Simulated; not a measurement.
Method: DFT PBE, scalar-relativistic, plane waves, PAW. All cells share a 420 eV cutoff and Γ-centred k meshes spaced about 0.3 Å⁻¹ or finer (0.25 for metals, 2π included). No spin polarisation.

A is a structure of Ca2Bi on record, a cell as deposited in COD. B is the lowest cell that a search over 38 trial structures found without seeing A, relaxed at this level.

A. Space group I4/mmm (No. 139), tetragonal, a = 4.720 Å, c = 16.540 Å. Ca on a site of symmetry mmm is surrounded by 4 Bi at 3.31 Å, 4 Ca at 3.34 Å and 4 Ca at 3.62 Å; Ca on a site of symmetry 4mm has 5 Bi at 3.21–3.37 Å and 4 Ca at 3.62 Å; around Bi lie 9 Ca at 3.21–3.37 Å.

B. Space group I4/mmm (No. 139), tetragonal, a = 4.860 Å, c = 17.036 Å. Around Ca on a site of symmetry mmm lie 4 Bi at 3.37 Å, 4 Ca at 3.44 Å and 4 Ca at 3.83 Å; Ca on a site of symmetry 4mm has 1 Bi at 3.23 Å, 4 Bi at 3.49 Å and 4 Ca at 3.83 Å; around Bi lie 9 Ca at 3.23–3.49 Å.

Problem. Did the search find A's structure, and how do the energies compare once A is relaxed?

Solution. A relaxes into the same structure; its volume changes by 9.3 % to 33.56 Å³/atom. The two are level, and the search found it.

Spin–orbit coupling, which can matter for Bi, is left out. Some structure types and database cells were kept out of the candidates from the start, so a known form may be missing.

Cost: 3 of the runs behind this (PBE cell relaxation; inputs of 6 atoms) took 92 s to 2.1 min of wall time each, on one thread of Intel Xeon Platinum 8175M (Skylake/Cascade Lake). Launch command: `dft run input.yaml --threads 1 --pin off --max-ram 2560MiB --backend cpu --events-out ev --progress --plain --runs-dir out`. The hosts were shared, and the program was a development build.
